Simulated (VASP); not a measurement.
Input of a VASP 6.6.1 run:

INCAR

```
SYSTEM = RbH
  PREC = Accurate
  ENCUT = 520
  EDIFF = 1E-6
  ISMEAR = 0
  SIGMA = 0.02
  LREAL = .False.
  LASPH = .True.
  NELM = 80
  ALGO = Fast
  ISIF = 2
  LWAVE = .False.
  LCHARG = .False.
  GGA = PE
  NBANDS = 12
```

KPOINTS

```
Automatic mesh
0
Gamma
  8 8 8
  0 0 0
```

POSCAR

```
RbH
1.0
    0.0000000000      3.0221879147      3.0221879147
    3.0221879147      0.0000000000      3.0221879147
    3.0221879147      3.0221879147      0.0000000000
Rb H
1 1
Direct
    0.0000000000      0.0000000000      0.0000000000
    0.5000000000      0.5000000000      0.5000000000
```

Potentials or basis: VASP PAW PBE potentials, release 64 (Rb_sv, H).

Command:

```sh
$ cat potpaw_PBE.64/Rb_sv/POTCAR potpaw_PBE.64/H/POTCAR > POTCAR
$ mpirun -np 1 vasp_std > vasp.out
```

Question: Predict the band gap on the k mesh.

Answer: 2.92 eV, direct.

Question: Estimate the pressure.

Answer: 0.0 GPa.

A k mesh can miss the band edges. As with any semilocal functional, this PBE gap is likely too small.

Run time: the PBE single point behind this (2 atoms in its input) needed 14 s (wall time) on one MPI rank of Intel Xeon Platinum 8559C (Emerald Rapids). The host was shared, so the time is rough.
